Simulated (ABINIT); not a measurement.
A run of ABINIT 10.8.3 (patched build):

The input run.abi:

```
ndtset 2

pp_dirpath "./"
pseudos "Pd.GGA_PBE-JTH.xml, Mn.GGA_PBE-JTH.xml"

acell 3.11012508 3.11012508 3.11012508 Angstrom
rprim
     1.0000000000     0.0000000000     0.0000000000
     0.0000000000     1.0000000000     0.0000000000
     0.0000000000     0.0000000000     1.0000000000
ntypat 2
znucl 46 25
natom 2
typat 1 2
xred
     0.5000000000     0.5000000000     0.5000000000
     0.0000000000     0.0000000000     0.0000000000

ecut 31.0
pawecutdg 53.0
pawxcdev 0

ixc -116133

occopt 3
tsmear 0.00183747

nsppol 2
spinat
     0.0000000000     0.0000000000     0.0000000000
     0.0000000000     0.0000000000     4.0000000000

nstep 100

iomode 3
prtwf 0
prteig 0
prtebands 0
prtden1 1
prtvha1 1
prtvclmb1 1
prtpot1 1

kptopt1 1
ngkpt1 7 7 7
nshiftk1 1
shiftk1 0.0 0.0 0.0
nband1 22
tolvrs1 1.0e-9

iscf2 -2
getden2 1
nband2 28
nbdbuf2 4
tolwfr2 1.0e-11
kptopt2 -5
ndivsm2 6
prteig2 1
prtvol2 -3
kptbounds2
     0.0000000000     0.0000000000     0.0000000000
     0.0000000000     0.5000000000     0.0000000000
     0.5000000000     0.5000000000     0.0000000000
     0.0000000000     0.0000000000     0.0000000000
     0.5000000000     0.5000000000     0.5000000000
     0.0000000000     0.5000000000     0.0000000000
```

Potentials or basis: JTH PAW PBE v2.0.

Command:

```console
$ abinit run.abi > log 2>&1
```

Hardware: 1 thread of Arm Neoverse V1, on a shared host.

**Question.** Estimate the wall time of this run.

**Answer.** Wall time 3.7 min on 1 thread of Arm Neoverse V1, with other jobs on the host, peak memory 0.19 GiB. Counts: scf iterations 27, mpi ranks 1, k points 20, bands 22, plane waves 1692.
